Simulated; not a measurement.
The system is LaSe.

```
La Se
1.0
     0.00000    3.03000    3.03000
     3.03000    0.00000    3.03000
     3.03000    3.03000    0.00000
La Se
1 1
Direct
  0.00000 0.00000 0.00000
  0.50000 0.50000 0.50000
```

Base run:

- Program: an electronic-structure code
- Functional: PBEsol
- Potentials or basis: built-in PAW
- Cutoff: 420 eV (not typed: the program's choice for these potentials)
- k mesh: 8 × 8 × 8
- Occupations: fermi-dirac, width 0.05 eV
- Spin: no spin polarisation

Its results: band gap on the k mesh none (metal or under the smearing width); pressure -1.4 GPa.

Q: The run is repeated on the same cell with these changes: functional from PBEsol to PBE. What comes out?

A: Band gap on the k mesh none (metal or under the smearing width); pressure 1.7 GPa.

PBE binds less tightly than PBEsol, so the same cell stands under more pressure.

Caveats: spin-orbit coupling is left out, which moves the levels of the heavy elements; the PAW data sets come from PBE, with cores solved anew for the run's functional, which leaves a small shift of forces and pressure (some runs).

Wall times with 2 atoms in the input: PBE band structure, 1.2 s; PBEsol band structure, 1.3 s. They ran on 2 threads of Intel Xeon 6975P-C (Granite Rapids). Each time covers all that its run computed. The hosts were shared, and the program was a development build.
